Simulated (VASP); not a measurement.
# Sr3SnO (Pm-3m) in VASP: further runs, part 3 of 3

VASP 6.6.1. Earlier steps stand in the parts before.

## (4) Relaxation of cell and atoms, optB88-vdW

File INCAR:

```
SYSTEM = Sr3SnO
  PREC = Accurate
  ENCUT = 600
  EDIFF = 1E-7
  ISMEAR = -1
  SIGMA = 0.05
  LREAL = .FALSE.
  LASPH = .TRUE.
  NELM = 60
  ALGO = Fast
  ISIF = 3
  LWAVE = .FALSE.
  LCHARG = .FALSE.
  GGA = BO
  LUSE_VDW = .TRUE.
  AGGAC = 0.0
  PARAM1 = 0.1833333333
  PARAM2 = 0.22
  IBRION = 2
  NSW = 40
  EDIFFG = -0.01
```

File KPOINTS:

```
Automatic mesh
0
G
  5 5 5
  0 0 0
```

File POSCAR:

```
Sr3SnO
1.0
    5.1200000000      0.0000000000      0.0000000000
    0.0000000000      5.1200000000      0.0000000000
    0.0000000000      0.0000000000      5.1200000000
Sn Sr O
1 3 1
Direct
    0.0000000000      0.0000000000      0.0000000000
    0.5000000000      0.5000000000      0.0000000000
    0.5000000000      0.0000000000      0.5000000000
    0.0000000000      0.5000000000      0.5000000000
    0.5000000000      0.5000000000      0.5000000000
```

Started as:

```console
$ cat potpaw_PBE.64/Sn_d/POTCAR potpaw_PBE.64/Sr_sv/POTCAR potpaw_PBE.64/O/POTCAR > POTCAR
$ mpirun -np 1 vasp_std > vasp.out
```

Wall time 24 min (1 thread of Intel Xeon Platinum 8488C (Sapphire Rapids), shared host); peak memory 0.67 GiB.

It converged, with:

- Free energy: -10.0625 eV
- Relaxed volume: 27.11 Å³/atom
- Relaxed cell: a = 5.137 Å, b = 5.137 Å, c = 5.137 Å, α = 90.00°, β = 90.00°, γ = 90.00°
- Space group after relaxing (to 0.05 Å): Pm-3m (No. 221)
- Energy gained by relaxing: 0.5 meV/atom
- Ionic steps: 3
- Pressure after relaxing: 0.0 GPa
- Band gap on the k mesh: none (metal or under the smearing width)

The path:
| step | energy change (eV) | largest force (eV/Å) | pressure (GPa) | volume (Å³) |
| --- | --- | --- | --- | --- |
| 1 | 0.0000 | 0.0000 | 0.44 | 134.22 |
| 2 | -0.0024 | 0.0000 | -0.08 | 135.64 |
| 3 | -0.0025 | 0.0000 | -0.03 | 135.54 |

Final structure:
```yaml
crystal:
  lattice:
    - [5.13672, 0.00000, 0.00000]
    - [0.00000, 5.13672, 0.00000]
    - [0.00000, 0.00000, 5.13672]
  atoms:
    - { symbol: Sn, position: [0.00000, 0.00000, 0.00000] }
    - { symbol: Sr, position: [0.50000, 0.50000, 0.00000] }
    - { symbol: Sr, position: [0.50000, 0.00000, 0.50000] }
    - { symbol: Sr, position: [0.00000, 0.50000, 0.50000] }
    - { symbol: O, position: [0.50000, 0.50000, 0.50000] }
```

Levels at points of the mesh, in eV from the Fermi level:
```csv
k point,band 22,band 23,band 24,band 25,band 26,band 27,band 28,band 29
"(0.00, 0.00, 0.00)",-3.60,-0.16,-0.16,0.04,0.04,0.04,0.56,0.56
```

Caveat: the PAW data sets were made with another functional, which shifts forces and pressure a little. Zero-point motion and thermal expansion aren't in these numbers.

## (5) Relaxation of cell and atoms, optPBE-vdW

File INCAR:

```
AGGAC = 0.0
ALGO = Fast
EDIFF = 1E-6
EDIFFG = -0.02
ENCUT = 600
GGA = OR
IBRION = 2
ISIF = 3
ISMEAR = -1
LASPH = T
LCHARG = F
LREAL = F
LUSE_VDW = T
LWAVE = F
NELM = 60
NSW = 60
PREC = Accurate
SIGMA = 0.05
```

File KPOINTS:

```
k-points
0
Gamma
  5 5 5
```

POSCAR is that of step 4.

Started as:

```console
$ cat potpaw_PBE.64/Sn_d/POTCAR potpaw_PBE.64/Sr_sv/POTCAR potpaw_PBE.64/O/POTCAR > POTCAR
$ mpirun -np 1 vasp_std > vasp.out
```

It took 25 min on 1 thread of Intel Xeon Platinum 8488C (Sapphire Rapids), shared host; peak memory 0.67 GiB.

The run converged. Its results:

| Quantity | Value |
| --- | --- |
| Free energy | -9.3951 eV |
| Relaxed volume | 27.68 Å³/atom |
| Relaxed cell | a = 5.173 Å, b = 5.173 Å, c = 5.173 Å, α = 90.00°, β = 90.00°, γ = 90.00° |
| Space group after relaxing (to 0.05 Å) | Pm-3m (No. 221) |
| Energy gained by relaxing | 3.9 meV/atom |
| Ionic steps | 3 |
| Pressure after relaxing | 0.0 GPa |
| Band gap on the k mesh | none (metal or under the smearing width) |

The path:
```tsv
step	energy change (eV)	largest force (eV/Å)	pressure (GPa)	volume (Å³)
1	0.0000	0.0000	1.40	134.22
2	-0.0191	0.0000	-0.17	138.82
3	-0.0193	0.0000	-0.02	138.39
```

Final structure:
```xyz
5
Lattice="5.1726 0.0000 0.0000 0.0000 5.1726 0.0000 0.0000 0.0000 5.1726" Properties=species:S:1:pos:R:3 pbc="T T T"
Sn    0.0000    0.0000    0.0000
Sr    2.5863    2.5863    0.0000
Sr    2.5863    0.0000    2.5863
Sr    0.0000    2.5863    2.5863
O     2.5863    2.5863    2.5863
```

Levels at points of the mesh, in eV from the Fermi level:
| k point | band 23 | band 24 | band 25 | band 26 | band 27 | band 28 |
| --- | --- | --- | --- | --- | --- | --- |
| (0.00, 0.00, 0.00) | -0.13 | -0.13 | 0.03 | 0.03 | 0.03 | 0.62 |

Caveat: the PAW data sets were made with another functional, which shifts forces and pressure a little. Zero-point motion and thermal expansion aren't in these numbers.

## (6) Relaxation of cell and atoms, rev-vdW-DF2

File INCAR:

```
PREC     = Accurate       # precision mode
ENCUT    = 600            # plane-wave cutoff, eV
EDIFF    = 1E-6           # SCF threshold, eV
ISMEAR   = -1             # smearing method
SIGMA    = 0.05           # smearing width, eV
LREAL    = False          # projectors in reciprocal space
LASPH    = True           # aspherical terms in the spheres
NELM     = 60             # most SCF steps
ALGO     = Normal         # electronic algorithm
ISIF     = 3              # what is computed and relaxed
LWAVE    = False          # write WAVECAR
LCHARG   = False          # write CHGCAR
GGA      = MK             # functional
LUSE_VDW = True         
AGGAC    = 0.0          
PARAM1   = 0.1234       
PARAM2   = 0.711357     
ZAB_VDW  = -1.8867      
IBRION   = 2              # ionic algorithm
NSW      = 60             # ionic steps
EDIFFG   = -0.01          # ionic threshold
```

File KPOINTS:

```
regular mesh
0
Gamma
  5 5 5
```

POSCAR is that of step 5.

Potentials or basis: VASP PAW PBE potentials, release 64 (Sn_d, Sr_sv, O).

Started as:

```console
$ cat potpaw_PBE.64/Sn_d/POTCAR potpaw_PBE.64/Sr_sv/POTCAR potpaw_PBE.64/O/POTCAR > POTCAR
$ mpirun -np 1 vasp_std > vasp.out
```

Run time: 4.5 min. Hardware: 1 thread of Intel Xeon Platinum 8488C (Sapphire Rapids), shared host; peak memory 0.66 GiB.

It converged, with:

| Property | Result |
| --- | --- |
| Free energy | -11.4536 eV |
| Relaxed volume | 26.95 Å³/atom |
| Relaxed cell | a = 5.127 Å, b = 5.127 Å, c = 5.127 Å, α = 90.00°, β = 90.00°, γ = 90.00° |
| Space group after relaxing (to 0.05 Å) | Pm-3m (No. 221) |
| Energy gained by relaxing | 0.0 meV/atom |
| Ionic steps | 2 |
| Pressure after relaxing | 0.0 GPa |
| Band gap on the k mesh | none (metal or under the smearing width) |

The path:
| step | energy change (eV) | largest force (eV/Å) | pressure (GPa) | volume (Å³) |
| --- | --- | --- | --- | --- |
| 1 | 0.0000 | 0.0000 | 0.17 | 134.22 |
| 2 | -0.0002 | 0.0000 | -0.03 | 134.77 |

Final structure:
```
CELL_PARAMETERS angstrom
5.12706 0.00000 0.00000
0.00000 5.12706 0.00000
0.00000 0.00000 5.12706
ATOMIC_POSITIONS crystal
Sn 0.00000 0.00000 0.00000
Sr 0.50000 0.50000 0.00000
Sr 0.50000 0.00000 0.50000
Sr 0.00000 0.50000 0.50000
O 0.50000 0.50000 0.50000
```

Levels at points of the mesh, in eV from the Fermi level:
| k point | band 21 | band 22 | band 23 | band 24 | band 25 | band 26 | band 27 | band 28 | band 29 | band 30 |
| --- | --- | --- | --- | --- | --- | --- | --- | --- | --- | --- |
| (0.00, 0.00, 0.00) | -3.56 | -3.56 | -0.19 | -0.19 | 0.06 | 0.06 | 0.06 | 0.54 | 0.54 | 0.54 |

Caveat: the PAW data sets were made with another functional, which shifts forces and pressure a little. Zero-point motion and thermal expansion aren't in these numbers.

## (7) Relaxation of cell and atoms, vdW-DF

File INCAR:

```
AGGAC = 0.0 ; ALGO = Normal
EDIFF = 1E-6 ; EDIFFG = -0.01
ENCUT = 600 ; GGA = RE
IBRION = 2 ; ISIF = 3
ISMEAR = -1 ; LASPH = True
LCHARG = False ; LREAL = False
LUSE_VDW = True ; LWAVE = False
NELM = 60 ; NSW = 60
PREC = Accurate ; SIGMA = 0.05
```

File KPOINTS:

```
k-points
0
Gamma
  5 5 5
```

POSCAR is that of step 6.

Started as:

```console
$ cat potpaw_PBE.64/Sn_d/POTCAR potpaw_PBE.64/Sr_sv/POTCAR potpaw_PBE.64/O/POTCAR > POTCAR
$ mpirun -np 1 vasp_std > vasp.out
```

Wall time 7.2 min (1 thread of Intel Xeon Platinum 8488C (Sapphire Rapids), shared host); peak memory 0.66 GiB.

Results (log left out):

| Property | Result |
| --- | --- |
| Free energy | -8.1462 eV |
| Relaxed volume | 28.58 Å³/atom |
| Relaxed cell | a = 5.228 Å, b = 5.228 Å, c = 5.228 Å, α = 90.00°, β = 90.00°, γ = 90.00° |
| Space group after relaxing (to 0.05 Å) | Pm-3m (No. 221) |
| Energy gained by relaxing | 15.7 meV/atom |
| Ionic steps | 3 |
| Pressure after relaxing | 0.0 GPa |
| Band gap on the k mesh | none (metal or under the smearing width) |

Step by step:
| step | energy change (eV) | largest force (eV/Å) | pressure (GPa) | volume (Å³) |
| --- | --- | --- | --- | --- |
| 1 | 0.0000 | 0.0000 | 3.06 | 134.22 |
| 2 | -0.0765 | 0.0000 | -0.44 | 144.42 |
| 3 | -0.0786 | 0.0000 | 0.01 | 142.89 |

Final structure:
```
CELL_PARAMETERS angstrom
5.22804 0.00000 0.00000
0.00000 5.22804 0.00000
0.00000 0.00000 5.22804
ATOMIC_POSITIONS crystal
Sn 0.00000 0.00000 0.00000
Sr 0.50000 0.50000 0.00000
Sr 0.50000 0.00000 0.50000
Sr 0.00000 0.50000 0.50000
O 0.50000 0.50000 0.50000
```

Levels at points of the mesh, in eV from the Fermi level:
```csv
k point,band 23,band 24,band 25,band 26,band 27,band 28
"(0.00, 0.00, 0.00)",-0.07,-0.07,0.01,0.01,0.01,0.69
```

Caveat: the PAW data sets were made with another functional, which shifts forces and pressure a little. Zero-point motion and thermal expansion aren't in these numbers.

## (8) Overview

| task | level | cell | cutoff (eV) | smearing | gap on the mesh (eV) | pressure (GPa) | relaxed volume (Å³/atom) |
| --- | --- | --- | --- | --- | --- | --- | --- |
| single point | PBE | as given | 520 | gaussian 0.013 eV | none | 1.7 | - |
| relaxation of cell and atoms | vdW-DF-cx | relaxed | 600 | fermi-dirac 0.05 eV | none | 0.0 | 26.59 |
| relaxation of cell and atoms | optB88-vdW | relaxed | 600 | fermi-dirac 0.05 eV | none | 0.0 | 27.11 |
| relaxation of cell and atoms | optPBE-vdW | relaxed | 600 | fermi-dirac 0.05 eV | none | 0.0 | 27.68 |
| relaxation of cell and atoms | rev-vdW-DF2 | relaxed | 600 | fermi-dirac 0.05 eV | none | 0.0 | 26.95 |
| relaxation of cell and atoms | vdW-DF | relaxed | 600 | fermi-dirac 0.05 eV | none | 0.0 | 28.58 |

Alike in all rows: potentials or basis VASP PAW PBE potentials, release 64 (Sn_d, Sr_sv, O); no spin polarisation; k mesh 5 × 5 × 5.

Caveats: the PAW data sets were made with another functional, which shifts forces and pressure a little (some runs).

Total energies depend on the potentials used, so only differences within one code and one set of settings carry meaning.
